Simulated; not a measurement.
An input (plane waves, PAW) for EuAl₂Ga₂ that has something wrong with it:

```yaml
crystal:
  lattice:
    - [-2.1657731471, 2.1657731471, 5.5550689241]
    - [2.1657731471, -2.1657731471, 5.5550689241]
    - [2.1657731471, 2.1657731471, -5.5550689241]
  atoms:
    - { symbol: Al, position: [0.75, 0.25, 0.5] }
    - { symbol: Al, position: [0.25, 0.75, 0.5] }
    - { symbol: Eu, position: [0.0, 0.0, 0.0], spin: 7.0 }
    - { symbol: Ga, position: [0.6145964224, 0.6145964224, 0.0] }
    - { symbol: Ga, position: [0.3854035776, 0.3854035776, 0.0] }
basis:
  ecutwfc: 420
  ecutrho_ratio: 4
kpoints:
  mp_grid: { grid: [8, 8, 8] }
hamiltonian:
  xc: pbe
  hubbard: { sites: [{ species: Eu, l: f, u_eff: 6.0 }] }
scf:
  occupations: { method: gaussian, width: 0.05 }
  max_iter: 100
output:
  forces: true
  stress: true
magnetization:
  Spin_polarized: true
```

Launched as:
```sh
dft run input.yaml --threads 4 --pin off --max-ram 7168MiB --backend cpu --events-out ev --progress --plain --runs-dir out
```

Question: What is wrong with it?

Answer: A misspelt key. Against the sound input: magnetization.spin_polarized: "spin_polarized" → "Spin_polarized" (the cap on iterations is only a precaution).

What the program printed:

```
Error: YAML parse error: error: line 27 column 3: unknown field `Spin_polarized`, expected one of spin_polarized, noncollinear, spin_orbit, initial_magnetization, per_species, retry_lost_moments, magnetic_field, spin_locking, spin_spiral
  --> <input>:27:3
   |
```

The input was refused before any iteration. Cost: 0.02 s on 4 threads of Arm Neoverse V2 (shared host), peak memory 0.023 GiB. The run before the change (PBE+U (U_eff = 6 eV on Eu 4f), 420 eV, 8×8×8 mesh) gave:

| run | P (GPa) | gap on the mesh (eV) | cell moment (μB) | largest force component (eV/Å) |
| --- | --- | --- | --- | --- |
| sound | 0.0 | metal | 7.06 | 0.005 |

The chain of runs began from a structure of the Materials Project database, expanded in volume; all values here are this work's own. Such entries can be computed or ordered models and not known phases.

Of that run: The run wasn't fully tested for a lower electronic state. Only parallel moments were tried, so the real magnetic order may be another.
